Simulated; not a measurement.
Relativity in HfPt

```yaml
crystal:
  lattice:
    - [3.23000, 0.00000, 0.00000]
    - [0.00000, 3.23000, 0.00000]
    - [0.00000, 0.00000, 3.23000]
  atoms:
    - { symbol: Hf, position: [0.00000, 0.00000, 0.00000] }
    - { symbol: Pt, position: [0.50000, 0.50000, 0.50000] }
```

Atoms are numbered in the order listed.

Conventional cell: a = 3.230 Å, b = 3.230 Å, c = 3.230 Å, α = 90.00°, β = 90.00°, γ = 90.00°. Around Hf (atom 1) lie 8 Pt at 2.80 Å. Pt (atom 2) has 8 Hf at 2.80 Å as nearest neighbours.

The geometry is COD entry 1522741, unchecked; take it as a test cell.

One fixed cell is solved with PBE by frozen-core PAW under different relativistic treatments. Pressure is positive in compression.

Numerical set-up: a Γ-centred 11×11×11 k mesh, Fermi–Dirac smearing of 0.03 eV, cutoff 420 eV, no spin polarisation.

(1) One of the runs gave P (GPa) = 20.84, lowest level at Γ above −25 eV, from the valence-band top or, without a gap, the Fermi level (eV) = -13.11. Which setting was it?
A. with spin–orbit coupling
B. scalar-relativistic

## Answers

(1) A. The full set:
```tsv
setting	P (GPa)	lowest level at Γ above −25 eV, from the valence-band top or, without a gap, the Fermi level (eV)
scalar-relativistic	21.15	-12.29
with spin–orbit coupling	20.84	-13.11
```

Time and hardware: of two timed runs behind this (inputs of 2 atoms), the shorter needed 12 s of wall time and the longer 20 s, on one thread of Intel Xeon 6975P-C (Granite Rapids). Launch command: `dft run input.yaml --threads 1 --pin off --max-ram 2048MiB --backend cpu --events-out ev --progress --plain --runs-dir out`. The hosts were shared with other jobs. The program was a development build.
